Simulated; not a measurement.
Crystal: CaPd.

```xyz
2
Lattice="3.5057 0.0000 0.0000 0.0000 3.5057 0.0000 0.0000 0.0000 3.5057" Properties=species:S:1:pos:R:3 pbc="T T T"
Pd    1.7528    1.7528    1.7528
Ca    0.0000    0.0000    0.0000
```

The cell comes from a database or a generator and needn't be the stable form of this composition.

- Program: an electronic-structure code
- Task: single point
- Functional: PBE
- Potentials or basis: built-in PAW
- Cutoff: 420 eV (not typed: the program's choice for these potentials)
- k mesh: 8 × 8 × 8
- Occupations: fermi-dirac, width 0.05 eV
- Spin: no spin polarisation

On this cell: pressure 1.8 GPa; largest force zero by symmetry; band gap on the k mesh none (metal or under the smearing width).

The same run follows on a disturbed copy (atoms moved at random, drawn with an rms of 0.05 Å):

```
CELL_PARAMETERS angstrom
3.50569 0.00000 0.00000
0.00000 3.50569 0.00000
0.00000 0.00000 3.50569
ATOMIC_POSITIONS crystal
Pd 0.50538 0.51228 0.50020
Ca 0.00224 0.98638 0.01430
```

Task: What changes?

Result: The energy (extrapolated to zero smearing) moves by +7.1 meV/atom; pressure 2.0 GPa; largest force 0.275 eV/Å; band gap on the k mesh none (metal or under the smearing width).

Forces in eV/Å, atoms in the order of the input:
```
Pd  -0.030 -0.240  0.132
Ca   0.030  0.240 -0.132
```

Stress tensor (GPa, compression positive):
```
 2.08  0.02 -0.01
 0.02  1.91 -0.11
-0.01 -0.11  2.03
```

Cost: of two timed runs behind this (PBE single point; inputs of 2 atoms), the shorter took 0.89 s of wall time and the longer 11 s, on 2 threads of Arm Neoverse V1. Launch command: `dft run input.yaml --threads 2 --pin off --max-ram 5120MiB --backend cpu --events-out ev --progress --plain --runs-dir out`. The hosts were shared, and the program was a development build.
